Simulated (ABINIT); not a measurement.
Input of an ABINIT 10.8.3 (patched build) run:

Contents of run.py:

```python
import json, os
import numpy as np
from ase.units import GPa
from ase.calculators.abinit import Abinit, AbinitProfile
from ase import Atoms

atoms = Atoms(['Si', 'Si', 'F', 'F', 'F', 'F', 'F', 'F', 'F', 'F'],
              cell=[[-2.705, 2.705, 2.705], [2.705, -2.705, 2.705], [5.41, 5.41, 0.0]],
              scaled_positions=[[0.92408578, 0.00073425, 0.97637584], [0.42408578, 0.50073425, 0.47637584], [0.19097855, 0.17181644, 0.17790604], [0.69097855, 0.67181644, 0.67790604], [0.67497855, 0.99981644, 0.00590604], [0.17497855, 0.49981644, 0.50590604], [0.69097855, 0.67181644, 0.33390604], [0.19097855, 0.17181644, 0.83390604], [0.01897855, 0.65581644, 0.00590604], [0.51897855, 0.15581644, 0.50590604]],
              pbc=True)

profile = AbinitProfile(command='mpirun --bind-to none -np 4 abinit', pp_paths=[os.path.abspath('pseudos')])
params = dict(
    pps='pawxml', xc='PBE',
    chksymtnons=0,
    tolsym=1e-06,
    ecut=625.8619,
    pawecutdg=1224.5124,
    pawxcdev=0,
    pawovlp=-1,
    kptopt=1,
    ngkpt=[6, 6, 4],
    nshiftk=1,
    shiftk=[0.0, 0.0, 0.0],
    ixc=11,
    nband=39,
    occopt=3,
    tsmear=0.05,
    nstep=100,
    tolvrs=1e-09,
    prtwf=0,
    prtden=0,
)

atoms.calc = Abinit(profile=profile, directory='run', **params)
energy = atoms.get_potential_energy()
forces = atoms.get_forces()
stress = atoms.get_stress()
print(f'energy {energy:.6f} eV')
print('forces (eV/A)')
print(np.round(forces, 5))
print('stress (GPa, Voigt, tension positive)', np.round(stress / GPa, 4))
json.dump(dict(energy=energy, forces=forces.tolist(), stress=stress.tolist(), cell=atoms.cell.tolist(), frac=atoms.get_scaled_positions(wrap=False).tolist()), open('results.json', 'w'))
```

Potentials or basis: JTH PAW PBE v2.0.

Run with:

```sh
$ python run.py
```

What does it give for the largest force?

48.718 eV/Å.

Estimate the band gap on the k mesh.

4.57 eV.

Estimate the pressure.

20.7 GPa.

Forces on the atoms (eV/Å):
```
Si  -32.152  24.504  27.189
Si  -32.152  24.504  27.189
F    -0.753  -2.425  -1.930
F    -0.753  -2.425  -1.930
F    29.133 -18.727 -23.997
F    29.133 -18.727 -23.997
F     1.643  -0.204  -1.993
F     1.643  -0.204  -1.993
F     2.129  -3.149   0.732
F     2.129  -3.149   0.732
```

Caveat: the atomic spheres overlap; so large a pressure means that the cell lies far from this level's equilibrium, or that cutoff or potentials fall short; forces of over 1 eV/Å show positions far from the minimum, so gaps and moduli don't describe the material at rest. A k mesh can miss the band edges.

Timing: the PBE single point behind this (10 atoms in its input) needed 4.3 min of wall time on 4 MPI ranks of Arm Neoverse V1. The host was shared, so the time is rough.
